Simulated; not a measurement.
# Elastic constants of MnV: input and output

Theory: DFT PBEsol, scalar-relativistic, plane waves, PAW.

Launched with:
```bash
dft run input.yaml --threads 1 --pin off --max-ram 3072MiB --backend cpu --events-out ev --progress --plain --runs-dir out
```

Input (bare energies are in eV):
```yaml
crystal:
  lattice:
    - [2.8379823837, 0.0, 0.0]
    - [0.0, 2.8379823837, 0.0]
    - [0.0, 0.0, 2.8379823837]
  atoms:
    - { symbol: Mn, position: [0.0, 0.0, 0.0] }
    - { symbol: V, position: [0.5, 0.5, 0.5] }
basis:
  ecutwfc: 420
kpoints:
  mp_grid: { grid: [14, 14, 14] }
hamiltonian:
  xc: pbesol
scf:
  occupations: { method: fermi_dirac, width: 0.15 }
output:
  forces: true
  stress: true
  eigenvalues: true
elastic:
  mode: relaxed_ion
  amplitude: 0.005
```

From the output:
```
--- Elastic constants: 2 strain directions × 4 members + reference (group order 48) ---
  dense FFT box of the reference and of every strained cell: 20×20×20
  strains applied: 11, 23; error gains: componentwise 1.00 (the most a stress slope's error grows in a printed constant), spectral 1.73 (1 for all six strains in a standard setting)
  C = ∂σ_k/∂η_j (tension-positive GPa; Voigt order 11 22 33 23 13 12):
       512.302    137.474    137.474     -0.000     -0.000     -0.000
       137.474    512.302    137.474     -0.000     -0.000     -0.000
       137.474    137.474    512.302     -0.000     -0.000     -0.000
        -0.000     -0.000      0.000     93.450      0.000      0.000
        -0.000     -0.000      0.000      0.000     93.450      0.000
         0.000     -0.000     -0.000      0.000      0.000     93.450
  reference stress σ⁰ (GPa):     -0.000     -0.000     -0.000     -0.000     -0.000     -0.000
  C* (energy form; C + prestress term) asymmetry max|C*_kj − C*_jk| = 2.842e-14 GPa — a small one proves nothing (zero by symmetry where the batch's group is 432, −43m or m−3m); a large one is finite-difference/SCF noise where every solve ...
  moduli (Voigt/Reuss/Hill, GPa): K = 262.42/262.42/262.42   G = 131.04/116.89/123.96   E = 321.30   ν = 0.296
  mechanically stable: yes (min eigenvalue of sym C = 93.45 GPa)
  strain η (Voigt 11):  stress-route row diagonal C_11 = 512.30 GPa, energy-path curvature d²(F+E_count+ΔE)/dδ²/Ω₀ = 512.25 GPa
    cells at ±δ against ±2δ: C21 137.52 and 137.66 GPa, apart by 0.03 % of the column's largest entry
         δ    σ_11 (GPa) F (eV) n_scf n_hpsi n_pw
    -1.000e-2      -5.3051       -6754.7159694       9  103397    461   relax 0 steps, max|allowed force component| 2.56e-30 eV/Å
    -5.000e-3      -2.6075       -6754.7187824       5   93166    466   relax 0 steps, max|allowed force component| 1.58e-30 eV/Å
     5.000e-3       2.5156       -6754.7188012       6   94684    466   relax 0 steps, max|allowed force component| 2.48e-29 eV/Å
     1.000e-2       4.9419       -6754.7161367       8   95857    466   relax 0 steps, max|allowed force component| 1.42e-29 eV/Å
  strain η (Voigt 23):  stress-route row diagonal C_44 = 93.45 GPa, energy-path curvature d²(F+E_count+ΔE)/dδ²/Ω₀ = 93.45 GPa
    cells at ±δ against ±2δ: C44 93.46 and 93.47 GPa, apart by 0.02 % of the column's largest entry
         δ    σ_23 (GPa) F (eV) n_scf n_hpsi n_pw
    -1.000e-2      -0.9347       -6754.7190395       8  155985    466   relax 0 steps, max|allowed force component| 1.87e-28 eV/Å
    -5.000e-3      -0.4673       -6754.7195386       5  162542    466   relax 0 steps, max|allowed force component| 6.11e-30 eV/Å
     5.000e-3       0.4673       -6754.7195386       5  162268    466   relax 0 steps, max|allowed force component| 6.31e-30 eV/Å
     1.000e-2       0.9347       -6754.7190395       7  125005    466   relax 0 steps, max|allowed force component| 1.36e-28 eV/Å
```

Time: 60 s on 1 thread of Arm Neoverse V2 (shared host), peak memory 0.48 GiB.

In a metal, frequencies and elastic constants depend on the k mesh and the smearing, soft modes and shear constants most. Spin polarisation was left out, and a magnetic state may lie lower.